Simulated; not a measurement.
Runs of the program on W. Symmetry: Fm-3m, No. 225, cubic system. Conventional cell: a = 4.060 Å, b = 4.060 Å, c = 4.060 Å, α = 90.00°, β = 90.00°, γ = 90.00°. Around W (site symmetry m-3m) lie 12 W at 2.87 Å. This isn't the form of W at room conditions, which is bcc.

```csv
task,level,potentials or basis,spin,U,cell,k mesh,cutoff (eV),smearing,start of the occupations,double counting,hubbard projectors,optics k mesh,broadening,basis error allowed,gap on the mesh (eV),pressure (GPa)
single point,r2SCAN+D3(BJ)+U,"all-electron LAPW, scalar-relativistic",off,W d U = 4.5 eV,volume scaled by 1.25,11 × 11 × 11,208,gaussian 0.1 eV,auto,fll,ortho-atomic,-,-,0.001 eV/atom,none,-45.3
optical spectrum,RPBE+D3(BJ)+U,"all-electron LAPW, point nuclei",off,W d U = 5 eV,as given,11 × 11 × 11,233,fermi-dirac 0.1 eV,auto,fll,ortho-atomic,16 × 16 × 16,0.2 eV,0.002 eV/atom,none,-
atomic charges,PBEsol+U,"all-electron LAPW, relativistic spinors","SOC, no magnetisation",W d U = 5 eV,volume scaled by 0.92,8 × 8 × 8,274,cold 0.05 eV,auto,fll,ortho-atomic,-,-,0.001 eV/atom,none,23.4
projected density of states,RPBE,"all-electron LAPW, point nuclei","non-collinear, ferromagnetic start",-,as given,8 × 8 × 8,233,gaussian 0.05 eV,-,-,-,-,-,0.002 eV/atom,-,(a)
```

Q: Fill in the values left out.

A: (a) -0.7.

Caveats: U is the effective U less J, on atomic orbitals that reach past the spheres (some runs); U without spin polarisation on a metal has little footing (some runs); the U is typed as a test and isn't derived for this compound (some runs); pairwise dispersion overbinds metals, which lowers pressure and volume (some runs); the k mesh is thin for a metal, which can move the energy by tens of meV per atom (some runs); the dispersion damping was fitted for another functional or another form of the correction (some runs); local fields are left out (some runs).

A k mesh can miss the band edges, and rows without SOC leave out spin-orbit coupling on W.

A gap of «none» marks a metal or a gap under the smearing width.

The runs don't all hold the same shells in valence.

Runs at the PBE level aren't shown here.

Run times: 4 timed runs behind this needed 8.4 to 63 s of wall time each, on one thread of AMD EPYC 7R13 (Zen 3) or Intel Xeon 6975P-C (Granite Rapids). For example: r2SCAN+D3(BJ)+U single point, 8.4 s. Launch command: `dft run input.yaml --threads 1 --pin off --max-ram 2560MiB --backend cpu --events-out ev --progress --plain --runs-dir out`. The hosts were shared with other jobs. The program was a development build.
